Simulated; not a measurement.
Ta2O5:

```
Ta O
1.0
     3.84141    0.00000    0.00000
     0.00000    3.86272    0.00000
    -1.81894    0.00000    6.52896
Ta O
2 5
Direct
  0.35047 0.00000 0.20869
  0.64953 0.00000 0.79131
  0.50000 0.00000 0.50000
  0.81024 0.00000 0.12938
  0.18976 0.00000 0.87062
  0.33788 0.50000 0.20167
  0.66212 0.50000 0.79833
```

The cell comes from a database or a generator and needn't be the stable form of this composition.

- Program: an electronic-structure code
- Task: relaxation of cell and atoms
- Functional: PBEsol
- Dispersion: D3(BJ)
- Potentials or basis: built-in PAW
- Cutoff: 420 eV (not typed: the program's choice for these potentials)
- k mesh: 7 × 7 × 4
- Occupations: fermi-dirac, width 0.05 eV
- Spin: no spin polarisation

At the start: volume 13.84 Å³/atom.

**Question.** Where does the relaxation end?

**Answer.** It ends after 9 steps and the volume is 13.66 Å³/atom (-1.3 %); space group Cmmm (No. 65, to 0.05 Å).

Step by step:
```csv
step,energy change (eV),largest force (eV/Å),volume (Å³)
1,0.0000,0.1005,96.88
2,-0.0188,0.0199,95.41
3,-0.0184,0.0204,95.61
4,-0.0186,0.0083,95.62
5,-0.0186,0.0024,95.63
6,-0.0140,0.0025,95.63
7,-0.0143,0.0132,95.56
8,-0.0142,0.0017,95.59
9,-0.0140,0.0017,95.59
```

Final structure:
```xyz
7
Lattice="3.8271 0.0000 -0.0272 0.0000 3.8514 0.0000 -1.8584 0.0000 6.4988" Properties=species:S:1:pos:R:3 pbc="T T T"
Ta    0.9672    0.0000    1.3411
Ta    1.0015    0.0000    5.1304
O     0.9843    0.0000    3.2358
O     2.8762    0.0000    0.8215
O    -0.9075    0.0000    5.6500
O     0.9638    1.9257    1.2948
O     1.0049    1.9257    5.1767
```

Caveat: the plane-wave basis is chosen anew once the cell has moved, so the energies of steps on either side of that aren't comparable; the pressure holds a Pulay correction of +0.7 GPa for the finite cutoff; the PAW data sets come from PBE, with cores solved anew for the run's functional, which leaves a small shift of forces and pressure.

Run time: the PBEsol+D3(BJ) cell relaxation behind this (7 atoms in its input) took 30 s (wall time) on 4 threads of Arm Neoverse V1, with a peak memory of 0.51 GiB. Command: `dft run input.yaml --threads 4 --pin off --max-ram 11264MiB --backend cpu --events-out ev --progress --plain --runs-dir out`. The host was shared, and the program was a development build.
